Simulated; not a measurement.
**ZnIn₂O₄: the gap against volume**

ZnIn₂O₄, Fd-3m, a = 9.044 Å. The structure is a Materials Project entry; whether it is the stable form wasn't checked. The program: PBE, PAW, 420 eV, Γ-centred 6×6×6 mesh on 14 atoms, Gaussian smearing 0.02 eV; no spin polarisation. Shape and atoms are relaxed at each volume; x = ln(V/V0) with V0 = 13.211 Å³/atom. The gap is read at the mesh points alone.

| x | gap y (eV) |
| --- | --- |
| -0.1278 | 1.754 |
| -0.0943 | 1.604 |
| -0.0619 | 1.460 |
| -0.0305 | 1.321 |
| 0.0000 | 1.188 |
| 0.0296 | 1.060 |
| 0.0583 | 0.937 |
| 0.0953 | ? |

Fit a straight line to the other rows, give the volume deformation potential of the gap and its pressure coefficient, and predict the missing gap. B0 = 134.0 GPa.

Means x = -0.03237, y = 1.3320; Σ(Δx)² = 0.02693, ΣΔxΔy = -0.1182; the slope is their ratio. y = 1.1898 − 4.3915 x. The slope is the deformation potential a = dE_g/d ln V = -4.39 eV, and dE_g/dP = −a/B0 = 32.8 meV/GPa. At x = 0.0953 the fit asked for gives 0.771 eV. The run gave 0.781 eV, so the fit is 0.010 eV too low, 1 % of the span of the series, against an rms of 0.002 eV on the fitted rows. The row lies outside the fitted range. With a term in x² added, a fit to the same known rows predicts 0.780 eV, so most of the miss is curvature that the known rows already hold.

Semilocal functionals give gaps under the measured ones; where shallow d states of Zn, Cd, Cu or Ag mix into an O valence top, changes of the gap are off too.

Cost: 8 runs of about 12 core-minutes in all, on AMD EPYC (Zen 3) (shared hosts).